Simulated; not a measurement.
Ba2HN (from a published structure, hydrogen sites as listed) (r2SCAN geometry), in the program:

```
CELL_PARAMETERS angstrom
2.00378 1.15689 6.90649
-2.00378 1.15689 6.90649
0.00000 -2.31377 6.90649
ATOMIC_POSITIONS crystal
Ba 0.23908 0.23908 0.23908
Ba 0.76092 0.76092 0.76092
H 0.00000 0.00000 0.00000
N 0.50000 0.50000 0.50000
```

G0W0@PBE with 526 empty bands, a screening cutoff of 180 eV and a 4×4×4 mesh (PAW, contour deformation) gives 1.780 eV over the mesh points, from a PBE gap of 1.097 eV; it sums over 539 bands with 543 plane waves in the screening and a wave cutoff of 420 eV. G0W0 here is at a finite number of bands, screening cutoff and k mesh, not at the basis limit. No spin polarisation; the structure comes from an open crystallographic database, the properties from the calculation.

**Question.** Estimate the gap with starting point PBE0.

**Answer.** 2.476 eV (+0.696 eV), from a Kohn-Sham gap of 2.686 eV.

**Question.** Estimate the gap with mesh 6×6×6, empty bands 156, screening cutoff 80 eV.

**Answer.** 1.613 eV (-0.167 eV), from a Kohn-Sham gap of 1.119 eV.

Spin-orbit coupling is left out.

The program warns that the k mesh is coarse for exact exchange in some of these runs, so their gaps aren't converged.

Cost: 3 timed runs behind this (inputs of 4 atoms) needed 17 to 50 s of wall time each, on one NVIDIA H100 GPU, with 2 threads of AMD EPYC 7R13 (Zen 3). The hosts were shared, and the program was a development build.
